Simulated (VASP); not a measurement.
A run of VASP 6.6.1 is set up as follows.

run.py

```python
from ase import Atoms
from ase.calculators.vasp import Vasp
from ase.dft.bandgap import bandgap

atoms = Atoms(
    ['Bi', 'Se'],
    cell=[[0.0, 2.995, 2.995], [2.995, 0.0, 2.995], [2.995, 2.995, 0.0]],
    scaled_positions=[[0.0, 0.0, 0.0], [0.5, 0.5, 0.5]],
    pbc=True,
)
calc = Vasp(
    directory='calc',
    xc='pbe',
    pp='PBE',
    setups='minimal',
    prec='Accurate',
    encut=500,
    ediff=1e-07,
    ismear=0,
    sigma=0.02,
    lreal=False,
    lasph=True,
    nelm=60,
    algo='Normal',
    isif=2,
    lwave=False,
    lcharg=False,
    kpts=[8, 8, 8],
    gamma=True,
)
atoms.calc = calc

print('energy (eV):', atoms.get_potential_energy())
print('free energy (eV):', atoms.get_potential_energy(force_consistent=True))
print('forces (eV/A):')
print(atoms.get_forces())
print('stress (eV/A^3, Voigt):', atoms.get_stress())
print('Fermi level (eV):', calc.get_fermi_level())
gap, top, bottom = bandgap(calc)
print('band gap (eV):', gap, 'from (spin, k, band)', top, 'to', bottom)
```

Potentials or basis: VASP PAW PBE potentials, release 64 (Bi, Se).

Command:

```console
$ python run.py
```

**Question.** What does it give for the pressure?

**Answer.** 5.9 GPa.

**Question.** Predict the band gap on the k mesh.

**Answer.** None (metal or under the smearing width).

Caveat: spin-orbit coupling is left out, which moves the levels of the heavy elements.

The PBE single point behind this (2 atoms in its input) needed 18 s on one MPI rank of Intel Xeon Platinum 8559C (Emerald Rapids). The host was shared with other jobs, which can slow a run.
